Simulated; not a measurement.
Set up this calculation, as the native input.

```
Task                                : band structure
Functional                          : LDA
Potentials or basis                 : built-in PAW
Cutoff                              : 420 eV (not typed: the program's choice for these potentials)
k mesh                              : 7 × 7 × 1
Occupations                         : fermi-dirac, width 0.05 eV
Spin                                : no spin polarisation
Boundary along the surface normal   : dipole_correction
Path                                : [["G", "M", "K", "G"]]
Points for each segment of the path : 10
Miller                              : [0, 0, 1]
Bulk formula                        : MgSe
```

Slab: MgSe, a slab with vacuum.

```
CELL_PARAMETERS angstrom
4.22147 0.00000 0.00000
-2.11073 3.65590 0.00000
0.00000 0.00000 26.05416
ATOMIC_POSITIONS crystal
Se 0.33333 0.66667 0.28786
Mg 0.66667 0.33333 0.31968
Se 0.66667 0.33333 0.41868
Mg 0.33333 0.66667 0.45050
Se 0.33333 0.66667 0.54950
Mg 0.66667 0.33333 0.58132
Se 0.66667 0.33333 0.68032
Mg 0.33333 0.66667 0.71214
```

The cell isn't the ideal one: the (0 0 1) slab of MgSe, cut from the database cell, not relaxed.

One way to write it, as run:

input.yaml

```yaml
crystal:
  lattice:
    - [4.2214672133, 0.0, 0.0]
    - [-2.1107336066, 3.655897848, 0.0]
    - [0.0, 0.0, 26.0541565064]
  atoms:
    - { symbol: Se, position: [0.33333333, 0.66666666, 0.2878619386] }
    - { symbol: Mg, position: [0.66666667, 0.33333334, 0.3196833396] }
    - { symbol: Se, position: [0.66666667, 0.33333334, 0.4186801792] }
    - { symbol: Mg, position: [0.33333333, 0.66666666, 0.4505015802] }
    - { symbol: Se, position: [0.33333333, 0.66666666, 0.5494984198] }
    - { symbol: Mg, position: [0.66666667, 0.33333334, 0.5813198208] }
    - { symbol: Se, position: [0.66666667, 0.33333334, 0.6803166604] }
    - { symbol: Mg, position: [0.33333333, 0.66666666, 0.7121380614] }
hamiltonian:
  xc: lda
  pseudopotentials: { kind: paw }
kpoints:
  mp_grid: { grid: [7, 7, 1] }
  band_path:
    path:
      - [0.0, 0.0, 0.0]
      - [0.5, 0.0, 0.0]
      - [0.3333333333, 0.3333333333, 0.0]
      - [0.0, 0.0, 0.0]
    npoints: 10
scf:
  occupations: { method: fermi_dirac, width: 0.05 }
  n_extra_bands: 20
output:
  forces: true
  eigenvalues: true
  fatbands: true
efield:
  axis: 3
  dipole_correction: true
  ramp_width: 0.04
```

Potentials or basis: built-in PAW.

The run is started by

```console
$ dft run input.yaml --threads 4 --pin off --max-ram 11264MiB --backend cpu --events-out ev --progress --plain --runs-dir out
```

It gave:

The largest force is 0.723 eV/Å and the band gap on the k mesh is none (metal or under the smearing width). The work function of the upper face is 3.00 eV. The work function of the lower face is 6.97 eV. The dipole across the slab is 0.339 e·Å.

Caveat: the PAW data sets come from PBE, with cores solved anew for the run's functional, which leaves a small shift of forces and pressure.

Wall time 35 s on 4 threads of Arm Neoverse V1, on a shared host, peak memory 1.1 GiB.
